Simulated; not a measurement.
# Li2SeO4: field gradients at two levels of theory

Cell: a computed structure from the Materials Project (it need not be an observed phase), atoms as given.

Space group R-3:H (No. 148); a = 13.2382, c = 11.7437 Å, γ = 120.00°.

```
site  Wyckoff  site symmetry       x       y       z
 Li1      18f              1  0.2175  0.0497  0.5919
 Li3      18f              1  0.1264  0.4488  0.5556
  Se      18f              1  0.9264  0.1852  0.3215
 O19      18f              1  0.1853  0.1776  0.5684
 O21      18f              1  0.1862  0.1356  0.2644
 O22      18f              1  0.3929  0.1801  0.3556
 O24      18f              1  0.6787  0.6270  0.5669
```

One atom of each set is listed; the run and its k-mesh use a cell of 42 atoms with edges of 8.59, 8.59, 8.59 Å.

First run. Computed with an electronic-structure code: DFT, PBE, plane waves and PAW, scalar-relativistic, 420 eV cutoff, Γ-centred 3×3×3 k-points, Fermi–Dirac smearing 0.02 eV.

| site | V_zz (10²¹ V/m²) | η |
| --- | --- | --- |
| Li1 | 0.18 | 0.12 |
| Li3 | -0.20 | 0.24 |
| Se | -1.69 | 0.44 |
| O19 | 17.50 | 0.17 |
| O21 | 17.70 | 0.23 |
| O22 | 17.58 | 0.21 |
| O24 | 17.56 | 0.07 |

Second run. The same atoms and settings, except that the functional is r2SCAN and the cutoff is 500 eV.

Problem. What does the second run give?

Solution. 

```json
{"site": "Li1", "V_zz": "0.17", "η": "0.11", "change of V_zz": "-0.01"}
{"site": "Li3", "V_zz": "-0.20", "η": "0.19", "change of V_zz": "0.00"}
{"site": "Se", "V_zz": "-1.79", "η": "0.66", "change of V_zz": "-0.10"}
{"site": "O19", "V_zz": "18.18", "η": "0.16", "change of V_zz": "+0.68"}
{"site": "O21", "V_zz": "18.38", "η": "0.22", "change of V_zz": "+0.68"}
{"site": "O22", "V_zz": "18.24", "η": "0.21", "change of V_zz": "+0.66"}
{"site": "O24", "V_zz": "18.15", "η": "0.07", "change of V_zz": "+0.59"}
```

The largest change of V_zz is on O21, from 17.70 to 18.38. In per cent, |V_zz| changes by +6 on Se, +3 to +4 on O (all sites that start above 0.5). Where |V_zz| stays above 0.1, η moves most on Se, from 0.44 to 0.66.

With these PAW files V_zz is typically within 2 to 3 % of all-electron values, but misses above 10 % occur on Li.
For the first run: The largest force is 0.3 eV/Å, so the atoms aren't at the calculated equilibrium and relaxing them would move these values.
For the second run: At this cell the r2SCAN pressure is -5 GPa, so with r2SCAN the cell would shrink if it were relaxed. The entry's cell may itself be off. The largest force is 1.0 eV/Å, so the atoms aren't at the calculated equilibrium and relaxing them would move these values.

Run times: of two timed runs behind this (inputs of 42 atoms), the shorter needed 92 s of wall time and the longer 3.1 min, on one thread of Arm Neoverse V1. Launch command: `dft run input.yaml --threads 1 --pin off --max-ram 2560MiB --backend cpu --events-out ev --progress --plain --runs-dir out`. The hosts were shared with other jobs. The program was a development build.
